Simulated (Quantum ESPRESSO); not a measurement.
# ZnO (F-43m) in Quantum ESPRESSO: reference runs, part 2 of 2

Quantum ESPRESSO 7.5. The steps go on from the part before.

## (3) Single point, PBE (atoms moved at random, drawn with an rms of 0.05 Å)

pw.in

```
&CONTROL
  calculation = 'scf'
  prefix = 'pwscf'
  outdir = './tmp'
  pseudo_dir = './pseudo'
  tprnfor = .true.
  tstress = .true.
  disk_io = 'nowf'
/
&SYSTEM
  ibrav = 0
  nat = 2
  ntyp = 2
  ecutwfc = 55
  ecutrho = 440
  nbnd = 20
  occupations = 'smearing'
  smearing = 'fd'
  degauss = 0.00367493
/
&ELECTRONS
  conv_thr = 4d-10
  electron_maxstep = 120
  mixing_beta = 0.5
/
ATOMIC_SPECIES
Zn    65.3800 Zn_pbe_v1.uspp.F.UPF
O     15.9990 O.pbe-n-kjpaw_psl.0.1.UPF
CELL_PARAMETERS angstrom
   0.0000000000    2.3145000000    2.3145000000
   2.3145000000    0.0000000000    2.3145000000
   2.3145000000    2.3145000000    0.0000000000
ATOMIC_POSITIONS crystal
Zn     0.0130010000   -0.0288760000    0.0160170000
O      0.7421830000    0.7528750000    0.7563940000
K_POINTS automatic
10 10 10 0 0 0
```

Potentials or basis: SSSP 1.3 efficiency PBE.

Launch:

```console
$ OMP_NUM_THREADS=1 pw.x -in pw.in > pw.out
```

pw.out:

```text
This program is part of the open-source Quantum ESPRESSO suite
     for quantum simulation of materials; please cite
         "P. Giannozzi et al., J. Phys.:Condens. Matter 21 395502 (2009);
         "P. Giannozzi et al., J. Phys.:Condens. Matter 29 465901 (2017);
         "P. Giannozzi et al., J. Chem. Phys. 152 154105 (2020);
     in publications or presentations arising from this work. More details at

     file O.pbe-n-kjpaw_psl.0.1.UPF: wavefunction(s)  2P renormalized

     Subspace diagonalization in iterative solution of the eigenvalue problem:
     a serial algorithm will be used

     G-vector sticks info
     --------------------
     sticks:   dense  smooth     PW     G-vecs:    dense   smooth      PW
     Sum        1159     583    187                26229     9257    1639

     Using Slab Decomposition

     bravais-lattice index     =            0
     lattice parameter (alat)  =       6.1854  a.u.
     unit-cell volume          =     167.3394 (a.u.)^3
     number of atoms/cell      =            2
     number of atomic types    =            2
     number of electrons       =        26.00
     number of Kohn-Sham states=           20
     kinetic-energy cutoff     =      55.0000  Ry
     charge density cutoff     =     440.0000  Ry
     scf convergence threshold =      4.0E-10
     mixing beta               =       0.5000
     number of iterations used =            8  plain     mixing
     Exchange-correlation= SLA  PW   PBX  PBC
                           (   1   4   3   4   0   0   0)

     celldm(1)=   6.185446  celldm(2)=   0.000000  celldm(3)=   0.000000
     celldm(4)=   0.000000  celldm(5)=   0.000000  celldm(6)=   0.000000

     crystal axes: (cart. coord. in units of alat)
               a(1) = (   0.000000   0.707107   0.707107 )
               a(2) = (   0.707107   0.000000   0.707107 )
               a(3) = (   0.707107   0.707107   0.000000 )

     reciprocal axes: (cart. coord. in units 2 pi/alat)
               b(1) = ( -0.707107  0.707107  0.707107 )
               b(2) = (  0.707107 -0.707107  0.707107 )
               b(3) = (  0.707107  0.707107 -0.707107 )

     PseudoPot. # 1 for Zn read from file:
     Zn_pbe_v1.uspp.F.UPF
     Pseudo is Ultrasoft, Zval = 20.0
     Generated by new atomic code, or converted to UPF format
     Using radial grid of  943 points,  6 beta functions with:
                l(1) =   0
                l(2) =   0
                l(3) =   1
                l(4) =   1
                l(5) =   2
                l(6) =   2
     Q(r) pseudized with  8 coefficients,  rinner =    1.100   1.100   1.100
                                                       1.100   1.100

     PseudoPot. # 2 for O  read from file:
     O.pbe-n-kjpaw_psl.0.1.UPF
     Pseudo is Projector augmented-wave + core cor, Zval =  6.0
     Generated using "atomic" code by A. Dal Corso  v.5.0.99 svn rev. 10869
     Shape of augmentation charge: BESSEL
     Using radial grid of 1095 points,  4 beta functions with:
                l(1) =   0
                l(2) =   0
                l(3) =   1
                l(4) =   1
     Q(r) pseudized with 0 coefficients

     atomic species   valence    mass     pseudopotential
     Zn               20.00    65.38000     Zn( 1.00)
     O                 6.00    15.99900     O ( 1.00)

     No symmetry found

   Cartesian axes

     site n.     atom                  positions (alat units)
         1        Zn     tau(   1) = (  -0.0090927   0.0205188  -0.0112253  )
         2        O      tau(   2) = (   1.0672143   1.0596540   1.0571657  )

     number of k points=   504  Fermi-Dirac smearing, width (Ry)=  0.0037

     Number of k-points >= 100: set verbosity='high' to print them.

     Dense  grid:    26229 G-vectors     FFT dimensions: (  45,  45,  45)

     Smooth grid:     9257 G-vectors     FFT dimensions: (  30,  30,  30)

     Initial potential from superposition of free atoms

     starting charge      25.9999, renormalised to      26.0000
     Starting wfcs are   17 randomized atomic wfcs +    3 random wfcs
     Checking if some PAW data can be deallocated...

     Self-consistent Calculation

     iteration #  1     ecut=    55.00 Ry     beta= 0.50
     Davidson diagonalization with overlap
     ethr =  1.00E-02,  avg # of iterations =  4.9

     total energy              =    -503.11760484 Ry
     estimated scf accuracy    <       0.43563271 Ry

     iteration #  2     ecut=    55.00 Ry     beta= 0.50
     Davidson diagonalization with overlap
     ethr =  1.68E-03,  avg # of iterations =  2.0

     total energy              =    -503.24376096 Ry
     estimated scf accuracy    <       0.21124927 Ry

     iteration #  3     ecut=    55.00 Ry     beta= 0.50
     Davidson diagonalization with overlap
     ethr =  8.12E-04,  avg # of iterations =  1.9
[... 29 lines left out ...]
     total energy              =    -503.28360385 Ry
     estimated scf accuracy    <       0.00000010 Ry

     iteration #  8     ecut=    55.00 Ry     beta= 0.50
     Davidson diagonalization with overlap
     ethr =  3.98E-10,  avg # of iterations =  1.9

     total energy              =    -503.28360388 Ry
     estimated scf accuracy    <          7.8E-09 Ry

     iteration #  9     ecut=    55.00 Ry     beta= 0.50
     Davidson diagonalization with overlap
     ethr =  3.00E-11,  avg # of iterations =  2.0

     End of self-consistent calculation

     Number of k-points >= 100: set verbosity='high' to print the bands.

     the Fermi energy is     8.5376 ev

!    total energy              =    -503.28360388 Ry
     estimated scf accuracy    <          1.6E-10 Ry
     smearing contrib. (-TS)   =      -0.00000051 Ry
     internal energy E=F+TS    =    -503.28360337 Ry

     The total energy is F=E-TS. E is the sum of the following terms:
     one-electron contribution =    -408.07380246 Ry
     hartree contribution      =     214.46498049 Ry
     xc contribution           =     -49.71620469 Ry
     ewald contribution        =    -250.44283277 Ry
     one-center paw contrib.   =      -9.51574394 Ry

     convergence has been achieved in   9 iterations

     Forces acting on atoms (cartesian axes, Ry/au):

     atom    1 type  1   force =     0.01005458   -0.01493806    0.00158527
     atom    2 type  2   force =    -0.01005458    0.01493806   -0.00158527

     Total force =     0.025564     Total SCF correction =     0.000025

     Computing stress (Cartesian axis) and pressure

          total   stress  (Ry/bohr**3)                   (kbar)     P=       -2.63
  -0.00001730   0.00002488  -0.00017463           -2.55        3.66      -25.69
   0.00002488  -0.00003130   0.00011802            3.66       -4.60       17.36
  -0.00017463   0.00011802  -0.00000504          -25.69       17.36       -0.74

=------------------------------------------------------------------------------=
   JOB DONE.
=------------------------------------------------------------------------------=
```

Wall time 3.1 min (1 thread of Intel Xeon Platinum 8375C at 2.90GHz (Ice Lake), shared host); peak memory 0.32 GiB.

Results:

| Quantity | Value |
| --- | --- |
| Free energy | -6847.5223 eV |
| Pressure | -0.3 GPa |
| Largest force | 0.465 eV/Å |
| Band gap on the k mesh | 0.64 eV, direct |

Forces on the atoms (eV/Å):
```
Zn   0.259 -0.384  0.041
O   -0.259  0.384 -0.041
```

Levels at points of the mesh, in eV from the valence-band top:
```csv
k point,band 11,band 12,band 13,band 14,band 15,band 16
"(0.00, 0.00, 0.00)",-0.09,0.00,0.00,0.64,13.15,13.21
"(0.00, 0.00, -0.50)",-4.13,-0.94,-0.69,5.33,7.81,12.61
"(0.00, -0.50, -0.50)",-3.19,-2.14,-2.07,5.24,8.55,11.24
"(0.50, 0.50, 0.50)",-4.10,-0.91,-0.65,5.31,7.78,12.57
"(-0.50, 0.00, 0.00)",-4.17,-0.98,-0.77,5.36,7.85,12.70
"(0.00, -0.50, 0.00)",-4.02,-0.68,-0.59,5.22,7.69,12.69
"(-0.50, 0.00, -0.50)",-3.18,-2.16,-2.06,5.24,8.55,11.25
"(-0.50, -0.50, 0.00)",-3.20,-2.12,-2.09,5.23,8.54,11.24
```
